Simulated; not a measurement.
Structure: TeSe (P1) from a database structure, at its r2SCAN+rVV10 minimum. The symmetry is P1 (No. 1, triclinic); conventional cell a = 4.315 Å, b = 4.365 Å, c = 10.983 Å, α = 89.1°, β = 89.5°, γ = 61.1°, 30.19 Å³ an atom. Te is surrounded by 1 Se at 2.65 Å; Te is surrounded by 1 Se at 2.63 Å; Te is surrounded by 2 Se at 2.60–2.61 Å; Se is surrounded by 1 Se at 2.42 Å and 1 Te at 2.63 Å; Se is surrounded by 2 Te at 2.61–2.65 Å; Se is surrounded by 1 Se at 2.42 Å and 1 Te at 2.60 Å.

The questions ask for values computed with a PAW code on this geometry. The values are computed, spin-unpolarised, and not measurements.

Given (8×8×2 mesh): With PBE the valence top lies at k = (1/4, -3/8, 0) and the conduction bottom at Γ, 0.68 eV higher; the smallest vertical gap, at k = (1/4, -3/8, 0), is 0.72 eV.

Task: Estimate the gap with r2SCAN on 8×8×2.

Result: With r2SCAN the valence top lies at k = (1/4, -3/8, 0) and the conduction bottom at Γ, 0.87 eV higher; the smallest vertical gap, at k = (1/4, -3/8, 0), is 0.90 eV. The lowest empty level at k = (1/4, -3/8, 0) lies only 24 meV higher, so the place of the conduction bottom isn't settled. The gap differs by +0.19 eV from PBE's.

Task: What does HSE06 give for the gap (4×4×2 mesh)?

Result: HSE06 gives an indirect gap of 1.237 eV, from k = (1/4, -3/8, 0) to Γ; the least direct gap is 1.243 eV at k = (1/4, -3/8, 0). Least and direct gap differ so little that the kind isn't settled. The lowest empty level at k = (1/4, -3/8, 0) lies only 5 meV higher, so the place of the conduction bottom isn't settled. The gap differs by +0.55 eV from PBE's.

Task: Estimate the gap with PBE0 on 4×4×2.

Result: PBE0 gives a direct gap of 1.72 eV at k = (1/4, -3/8, 0). The gap differs by +1.03 eV from PBE's.

Task: Roughly how does the cost of the HSE06 run (4×4×2) compare with r2SCAN's (8×8×2)?

Result: About 5 times as much (15 core-minutes against 2.9 core-minutes, on 4 threads of Arm Neoverse V1 (shared host)).

Spin-orbit coupling is left out, which matters wherever the heavy atoms make up the band edges.

Where an edge lies off the special points, it is a point of the mesh or the k point where a search put PBE's edge or least direct gap, reused for the other functionals, whose own edges may lie a little apart.

Coordinates of k points refer to the reciprocal vectors of the primitive cell of the runs.

The meshes of the hybrids are coarse, so their gaps aren't converged to the digits shown.

Run but not listed, since they were read on a mesh alone, on too coarse a mesh, or into states of the vacuum: LC-ωPBE.
